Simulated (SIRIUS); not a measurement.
# MnI2 under changes of volume

One of the cells (34.071 Å³/atom); the others are scaled copies at fixed shape and fractional positions:

```
I Mn
1.0
     4.16000    0.00000    0.00000
    -2.08000    3.60267    0.00000
     0.00000    0.00000    6.82000
I Mn
2 1
Direct
  0.66667 0.33333 0.75000
  0.33333 0.66667 0.25000
  0.00000 0.00000 0.00000
```

| Item | Value |
| --- | --- |
| Program | SIRIUS 7.12.0 |
| Functional | PBEsol |
| Potentials or basis | all-electron FP-LAPW |
| Cutoff | 183 eV |
| Basis | apw+lo standard |
| k mesh | 7 × 7 × 4 |
| Occupations | fermi-dirac, width 0.05 eV |
| Spin | collinear spin, ferromagnetic start |
| Starting moments | [0.0, 0.0, 4.0] μB |

```csv
volume (Å³/atom),energy over the lowest point (meV/atom),gap on the mesh (eV)
32.026,0.00,0.77
32.708,?,?
33.389,11.43,0.92
34.071,21.09,0.98
34.752,32.64,1.04
35.433,46.30,1.09
36.115,61.66,1.14
```

Q: What does the run at 32.708 Å³/atom give?

A: Energy over the lowest point 4.35 meV/atom; gap on the mesh 0.84 eV.

Worked out: A Birch-Murnaghan fit of order 3 (a polynomial in V^(-2/3)) to the other rows has its minimum at 31.41 Å³/atom, just outside them, with B0 = V·E''(V) = 37 GPa and B' = 4.3 at fixed shape and positions, which overstates the stiffness. It gives 4.38 meV/atom at 32.708 Å³/atom, against the run's 4.35. A parabola through the other rows of the gap, of slope 3.53 eV per unit of ln V there, gives 0.85 eV, against the run's 0.84.

Energies are extrapolated to zero smearing.

Caveats: spin-orbit coupling is left out, which moves the levels of the heavy elements; an odd mesh through Γ misses points on the zone boundary, where band edges often lie; this functional lacks dispersion, which binds the layers, so the pressure and a relaxed spacing across them are unreliable.

Timing: 7 timed runs behind this (PBEsol equation of state; inputs of 3 atoms) took 3.3 to 5 min of wall time each (median 4.5 min), on 2 threads of Arm Neoverse V1 or Intel Xeon Platinum 8488C (Sapphire Rapids). The hosts were shared, so the times are rough.
